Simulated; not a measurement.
Relaxed structure of B2H6 on the (100) surface of TaN, its top face closed with NH2 (H on the anions), its bottom face bare, one molecule per 38.5 Å² (the molecule's atoms stand last):

```yaml
crystal:
  lattice:
    - [6.20149, 0.00000, 0.00000]
    - [0.00000, 6.20149, 0.00000]
    - [0.00000, 0.00000, 27.16414]
  atoms:
    - { symbol: Ta, position: [0.50000, 0.50000, 0.29451] }
    - { symbol: Ta, position: [0.50000, 0.00000, 0.29451] }
    - { symbol: Ta, position: [0.00000, 0.50000, 0.29451] }
    - { symbol: Ta, position: [0.00000, 0.00000, 0.29451] }
    - { symbol: N, position: [0.25000, 0.25000, 0.29451] }
    - { symbol: N, position: [0.25000, 0.75000, 0.29451] }
    - { symbol: N, position: [0.75000, 0.25000, 0.29451] }
    - { symbol: N, position: [0.75000, 0.75000, 0.29451] }
    - { symbol: Ta, position: [0.75000, 0.75000, 0.37522] }
    - { symbol: Ta, position: [0.75000, 0.25000, 0.37522] }
    - { symbol: Ta, position: [0.25000, 0.75000, 0.37522] }
    - { symbol: Ta, position: [0.25000, 0.25000, 0.37522] }
    - { symbol: N, position: [0.50000, 0.50000, 0.37522] }
    - { symbol: N, position: [0.50000, 0.00000, 0.37522] }
    - { symbol: N, position: [0.00000, 0.50000, 0.37522] }
    - { symbol: N, position: [0.00000, 0.00000, 0.37522] }
    - { symbol: Ta, position: [0.02753, 0.99945, 0.45818] }
    - { symbol: Ta, position: [0.02871, 0.49973, 0.45788] }
    - { symbol: Ta, position: [0.47113, 0.00019, 0.45788] }
    - { symbol: Ta, position: [0.47248, 0.50047, 0.45819] }
    - { symbol: N, position: [0.74994, 0.74994, 0.45807] }
    - { symbol: N, position: [0.74996, 0.24995, 0.45794] }
    - { symbol: N, position: [0.24990, 0.74995, 0.48347] }
    - { symbol: N, position: [0.25000, 0.24993, 0.48335] }
    - { symbol: N, position: [0.97562, 0.99751, 0.53331] }
    - { symbol: N, position: [0.97848, 0.49910, 0.53371] }
    - { symbol: N, position: [0.52147, 0.00052, 0.53373] }
    - { symbol: N, position: [0.52417, 0.50263, 0.53334] }
    - { symbol: H, position: [0.82342, 0.00896, 0.54801] }
    - { symbol: H, position: [0.99350, 0.63776, 0.55379] }
    - { symbol: H, position: [0.50576, 0.13505, 0.55513] }
    - { symbol: H, position: [0.40345, 0.49279, 0.55883] }
    - { symbol: H, position: [0.09618, 0.00607, 0.55887] }
    - { symbol: H, position: [0.99337, 0.36415, 0.55501] }
    - { symbol: H, position: [0.50565, 0.86158, 0.55367] }
    - { symbol: H, position: [0.67624, 0.49052, 0.54806] }
    - { symbol: H, position: [0.75009, 0.75054, 0.49628] }
    - { symbol: H, position: [0.75002, 0.24952, 0.49611] }
    - { symbol: H, position: [0.24984, 0.74978, 0.52123] }
    - { symbol: H, position: [0.24991, 0.24999, 0.52110] }
    - { symbol: B, position: [0.64588, 0.65188, 0.64856] }
    - { symbol: B, position: [0.84900, 0.84782, 0.64831] }
    - { symbol: H, position: [0.74642, 0.75014, 0.61213] }
    - { symbol: H, position: [0.74835, 0.74981, 0.68492] }
    - { symbol: H, position: [0.46123, 0.70771, 0.64895] }
    - { symbol: H, position: [0.69490, 0.46542, 0.64854] }
    - { symbol: H, position: [0.80015, 0.03432, 0.64853] }
    - { symbol: H, position: [0.03363, 0.79178, 0.64808] }
```

All numbers below come from an electronic-structure code, DFT PBE+D3(BJ), scalar-relativistic, plane waves, PAW. Plane waves to 420 eV, a k mesh through Γ of 3×3×1 on the computed 48-atom cell and Gaussian smearing (0.10 eV); no spin polarisation. A dipole correction removes the field between periodic images along c.

The slab and the molecular layer are also computed alone at these places.

Task: How does the adsorption energy per molecule split into interaction and deformation?

Result: E_ads = -1.177 eV: interaction of the rigid parts -0.304 eV, deformation of the slab -0.840 eV, deformation of the molecule with its lateral interactions -0.033 eV.

Task: How much charge moves across the plane at z = 15.90 Å, midway between slab and molecule?

Result: No net charge (under 0.01 e); half the integral of |Δρ| is 0.06 e.

The reference crystal is the rock-salt form of TaN, which isn't its usual structure.

Wall time of the runs, where recorded: PBE+D3(BJ) cell relaxation (2 atoms), 6.8 s on 4 threads; PBE+D3(BJ) single point (3 runs, 8 to 48 atoms), 3 to 39 s each on 4 threads; PBE+D3(BJ) relaxation (4 runs, 8 to 48 atoms), 15 s to 21 min each on 4 to 8 threads. They ran on Arm Neoverse V1 or Arm Neoverse V2. Launch command of the longest: `dft run input.yaml --threads 4 --pin off --max-ram 10240MiB --backend cpu --events-out ev --progress --plain --runs-dir out`. This isn't a like-for-like benchmark. The hosts were shared, and the program was a development build.
